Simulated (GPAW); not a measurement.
A run of GPAW 26.7.0 is set up as follows.

run.py

```python
from ase.calculators.mixing import SumCalculator
from ase.eos import EquationOfState
from ase.io import Trajectory
from ase.spacegroup import crystal
from ase.units import GPa
from dftd4.ase import DFTD4
from gpaw import GPAW, PW

# Ca 4a
# O 4b
atoms = crystal(['Ca', 'O'],
                basis=[[0.0, 0.0, 0.0],
                       [0.5, 0.0, 0.0]],
                spacegroup=225, setting=1,  # Fm-3m
                cellpar=[4.80711139, 4.80711139, 4.80711139, 90.0, 90.0, 90.0],
                primitive_cell=True)

traj = Trajectory('eos.traj', 'w')
volumes, energies = [], []
for x in [0.94, 0.96, 0.98, 1.0, 1.02, 1.04, 1.06]:
    a = atoms.copy()
    a.set_cell(atoms.cell * x**(1 / 3), scale_atoms=True)
    calc = GPAW(mode=PW(800),
                xc='MGGA_X_R2SCAN+MGGA_C_R2SCAN',
                kpts={'size': (8, 8, 8), 'gamma': True},
                occupations={'name': 'fermi-dirac', 'width': 0.05},
                nbands=16,
                convergence={'density': 1e-05, 'energy': 1e-05},
                maxiter=150,
                txt=f'eos-{x:.2f}.txt')
    a.calc = SumCalculator([calc, DFTD4(method='r2scan')])
    energies.append(a.get_potential_energy())
    volumes.append(a.get_volume())
    p = -a.get_stress()[:3].mean() / GPa
    calc.write(f'eos-{x:.2f}.gpw')
    traj.write(a)
    print(f'{x:.2f} {volumes[-1]:10.4f} A^3 {energies[-1]:14.6f} eV {p:9.3f} GPa', flush=True)

v0, e0, B = EquationOfState(volumes, energies, eos='birchmurnaghan').fit()
print(f'V0 = {v0:.4f} A^3, E0 = {e0:.6f} eV, B0 = {B / GPa:.2f} GPa')
```

Potentials or basis: GPAW PAW data sets (gpaw-data 1.2.1), pw.

Run with:

```console
$ OMP_NUM_THREADS=1 python run.py
```

Task: What does it give for the equilibrium volume?

Result: 13.80 Å³/atom (rough: see the caveat).

Task: Predict the bulk modulus.

Result: 118 GPa (rough).

Energy against volume, from the lowest point:
```tsv
volume (Å³/atom)	energy (meV/atom)
13.052	16.52
13.330	6.24
13.608	0.89
13.886	0.00
14.163	3.11
14.441	9.80
14.719	19.67
```

Caveat: the PAW data sets were made with another functional, which shifts forces and pressure a little.

Run time: the r2SCAN+D4 equation of state behind this (2 atoms in its input) took 4.3 min of wall time on one thread of Intel Xeon Platinum 8488C (Sapphire Rapids). The host was shared with other jobs, which can slow a run.
